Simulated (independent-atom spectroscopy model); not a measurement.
Calculated thin-foil intensities (RBEB ionisation, xraylib yields and rates) for an ideal detector. Only a fixed set of main lines is modelled (Kα, Kβ; from Sc Lℓ, Lη, Lα, Lβ1-4,6,15, Lγ1-3; from Gd Mα and Mβ, which are rough), and Siegbahn partners within 80 eV are merged at their weighted mean. Lines under 0.5 % are left out. Conditions: 300 keV beam, spectrum up to 10 keV.

**Question.** Which composition gives this spectrum?

```
energy (keV)  relative intensity
       0.884                 1.4
       1.012                24.2
       1.035                 9.4
       1.107                 1.3
       1.120                 2.3
       1.155                0.86
       1.282                48.7
       1.317                20.6
       1.384                 2.9
       3.313               100.0
       3.590                11.6
       8.631                24.1
       9.572                 3.3
```

In this model the signal per atom, relative to the largest, is 0.967 for the peak at 1.012, 0.973 for the peak at 1.282, 1.00 for the peak at 3.313.

A. K₂Zn₃As
B. KZnAs
C. K₄ZnAs₂
D. K₂Zn₅As₄

**Answer.** C. Assignments: 0.884 Zn Lℓ, 1.012 Zn Lα1,2, 1.035 Zn Lβ1, 1.107 Zn Lβ3,4, 1.120 As Lℓ, 1.155 As Lη, 1.282 As Lα1,2, 1.317 As Lβ1, 1.384 As Lβ3,4, 3.313 K Kα1,2, 3.590 K Kβ1,3, 8.631 Zn Kα1,2, 9.572 Zn Kβ1,3. Intensity over signal per atom gives Zn 24.2/0.967 ≈ 25, As 48.7/0.973 ≈ 50, K 100.0/1.00 ≈ 100, in the ratio 1 : 2 : 4.
